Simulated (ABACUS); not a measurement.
ZrPbO3:

```
CELL_PARAMETERS angstrom
4.20893 0.00000 0.00000
0.00000 4.20893 0.00000
0.00000 0.00000 4.20893
ATOMIC_POSITIONS crystal
Pb 0.50000 0.50000 0.50000
Zr 0.00000 0.00000 0.00000
O 0.00000 0.50000 0.00000
O 0.00000 0.00000 0.50000
O 0.50000 0.00000 0.00000
```

The cell is a database's computed one.

- Program: ABACUS 3.10.1
- Task: single point
- Functional: PBE
- Potentials or basis: PseudoDojo NC SR 0.4.1 PBE standard
- Cutoff: 1143 eV
- Density cutoff: 4572 eV
- Basis: plane waves
- k mesh: 6 × 6 × 6
- Occupations: fermi-dirac, width 0.05 eV
- Spin: no spin polarisation

On this cell: pressure -2.6 GPa; largest force zero by symmetry; band gap on the k mesh 2.29 eV, indirect (least direct gap 2.43 eV).

The same run follows on a disturbed copy (atoms moved at random, drawn with an rms of 0.05 Å):

```xyz
5
Lattice="4.2089 0.0000 0.0000 0.0000 4.2089 0.0000 0.0000 0.0000 4.2089" Properties=species:S:1:pos:R:3 pbc="T T T"
Pb    2.1019    2.1062    2.1080
Zr   -0.0149    0.0194    0.0196
O    -0.0338    2.0994    0.0103
O     0.0456    0.0387    2.0588
O     2.1049    0.0135    0.0383
```

Task: What does the disturbed cell give?

Result: The energy moves by +6.7 meV/atom; pressure -2.3 GPa; largest force 0.837 eV/Å; band gap on the k mesh 2.29 eV, indirect (least direct gap 2.43 eV).

Forces on the atoms (eV/Å):
```
Pb  -0.053 -0.056 -0.076
Zr   0.099 -0.163 -0.373
O    0.027  0.335 -0.182
O   -0.030 -0.066  0.834
O   -0.043 -0.050 -0.202
```

Stress tensor (GPa, compression positive):
```
-2.37 -0.02 -0.01
-0.02 -2.41 -0.04
-0.01 -0.04 -2.04
```

Caveats: there are fewer bands than atomic start orbitals, so a level may be missed at k points of high symmetry; spin-orbit coupling is left out, which as a rule narrows the gap of such compounds by several tenths of an eV.

A k mesh can miss the band edges.

Of two timed runs behind this (PBE single point; inputs of 5 atoms), the shorter needed 9.2 s of wall time and the longer 51 s, on 4 MPI ranks of AMD EPYC 9R45 (Zen 5). Launch command: `OMP_NUM_THREADS=1 mpirun -np 4 abacus > log`. The hosts were shared with other jobs.
